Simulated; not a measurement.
LaSe

```yaml
crystal:
  lattice:
    - [0.00000, 3.05145, 3.05145]
    - [3.05145, 0.00000, 3.05145]
    - [3.05145, 3.05145, 0.00000]
  atoms:
    - { symbol: La, position: [0.00000, 0.00000, 0.00000] }
    - { symbol: Se, position: [0.50000, 0.50000, 0.50000] }
```

Atom numbers follow the list: La1, Se2.

Conventional cell: a = 6.103 Å, b = 6.103 Å, c = 6.103 Å, α = 90.00°, β = 90.00°, γ = 90.00°. La (atom 1) has 6 Se at 3.05 Å as nearest neighbours. Around Se (atom 2) lie 6 La at 3.05 Å.

The cell is the one relaxed in the Materials Project (mp-1161), not relaxed further here; entries there can be hypothetical.

Spin–orbit coupling is left out, though it moves levels of the heavy atoms by tenths of an eV or more.

Methods: DFT, r2SCAN, all-electron LAPW, scalar-relativistic; DFT, r2SCAN, PAW with the program's default frozen-core files, scalar-relativistic.

For LAPW: a Γ-centred 12×12×12 k mesh, Fermi–Dirac smearing of 0.08 eV, basis error target 0.5 meV/atom, no spin polarisation. PAW takes a cutoff of 500 eV at this cell (files made with PBE, cores remade for this functional). The runs share mesh, smearing and spin set-up. Values come from LAPW unless marked.

| Property | Result |
| --- | --- |
| Pressure at this cell | 0.19 GPa |
| Band gap | none: with an odd electron count and no spin polarisation the bands can't all be full, a metal in this set-up (spin order or a larger cell could open a gap) |
| Density of states at the Fermi level (0.2 eV bin) | 1.34 states/eV per cell |
| Löwdin charges (with 0.05 e of the cell spilling out of the atomic basis, so their sizes and signs hang on that basis) | La1 0.30, Se2 -0.25 e |
| Bader charges (from the PAW run) | La1 +1.55, Se2 -1.55 e |
| Volume per atom | 28.41 Å³ |

Run times: of two timed runs behind this (inputs of 2 atoms), the shorter took 30 s of wall time and the longer 37 s, on one thread (processor not recorded). The program was a development build.
